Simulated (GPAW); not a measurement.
Runs of GPAW 26.7.0 on DyN. It takes space group Fm-3m (No. 225, cubic). Conventional cell: a = 4.905 Å, b = 4.905 Å, c = 4.905 Å, α = 90.00°, β = 90.00°, γ = 90.00°. Dy (site symmetry m-3m) has 6 N at 2.45 Å as nearest neighbours. N (site symmetry m-3m) is surrounded by 6 Dy at 2.45 Å. 

```tsv
task	level	potentials or basis	spin	U	cell	k mesh	cutoff (eV)	maxiter	band path	band points	spin axis theta (degrees)	spin axis phi (degrees)	mesh quality	gap on the mesh (eV)	pressure (GPa)	moment (μB)
band structure	r2SCAN+U	GPAW PAW data sets (gpaw-data 1.2.1), pw	collinear, ferromagnetic start	Dy f U = 6 eV	as given	7 × 7 × 7	800	150	GXWKGLUWLK,UX	60	-	-	not flagged	-	-5.8	5.12
band structure	rSCAN	GPAW PAW data sets (gpaw-data 1.2.1), pw	collinear, ferromagnetic start, SOC	-	as given	7 × 7 × 7	800	150	GXWKGLUWLK,UX	100	0	0	not flagged	-	-5.0	5.03
relaxation of cell and atoms	LDA	the program's PAW data sets (release 1.2.1) made for this functional, pw	collinear, ferromagnetic start	-	relaxed	9 × 9 × 9	800	150	-	-	-	-	not flagged	none	0.2	5.02
single point	r2SCAN	GPAW PAW data sets (gpaw-data 1.2.1), pw	collinear, ferromagnetic start	-	as given	8 × 8 × 8	650	120	-	-	-	-	not flagged	none	(c)	5.03
band structure	LDA	the program's PAW data sets (release 1.2.1) made for this functional, pw	collinear, ferromagnetic start	-	as given	9 × 9 × 9	800	150	GXWKGLUWLK,UX	100	-	-	not flagged	-	-12.4	5.02
single point	PBE0	GPAW PAW data sets (gpaw-data 1.2.1), pw	collinear, ferromagnetic start	-	as given	3 × 3 × 3	600	60	-	-	-	-	coarse	none	-	5.44
band structure	r2SCAN	GPAW PAW data sets (gpaw-data 1.2.1), pw	collinear, ferromagnetic start	-	as given	9 × 9 × 9	800	150	GXWKGLUWLK,UX	100	-	-	not flagged	-	(b)	5.02
band structure	r2SCAN	GPAW PAW data sets (gpaw-data 1.2.1), pw	collinear, ferromagnetic start, SOC	-	as given	7 × 7 × 7	800	150	GXWKGLUWLK,UX	100	90	45	not flagged	-	(a)	5.03
```

Alike in all rows: smearing fermi-dirac 0.05 eV.

Question: Estimate the missing entries.

Answer: (a) -4.8; (b) -4.7; (c) -7.1.

Caveats: some runs use coarse meshes; one-centre terms of the f shell are cut off; the magnetic or orbital state may not be the lowest; the PAW data sets were made with another functional, which shifts forces and pressure a little (some runs); spin-orbit coupling is left out, which moves the levels of the heavy elements (some runs); without U or exact exchange the f levels are misplaced, which can close gaps and shift moments and volumes (some runs); spin-orbit coupling was added after a scalar SCF, so levels and gaps hold it while energy, forces, pressure and moments don't (some runs); this program's spin-orbit splittings come out too wide for heavy elements (some runs).

A k mesh can miss the band edges, and the runs leave out spin-orbit coupling on Dy.

A gap of «none» marks a metal or a gap under the smearing width.

Not every run made on this cell is shown here.

Wall-clock times with 2 atoms in the input: LDA band structure, 2.6 min on one thread; r2SCAN single point, 2.6 min on one thread; LDA cell relaxation, 4 min on one thread; r2SCAN+U band structure, 5.8 min on one thread; rSCAN band structure, 7.8 min on one thread; r2SCAN band structure (2 runs), 7.7 to 10 min each on one thread; PBE0 single point, 14 min on 4 MPI ranks. They ran on Arm Neoverse V1 or Arm Neoverse V2. This isn't a like-for-like benchmark. The hosts were shared with other jobs, which can slow a run.
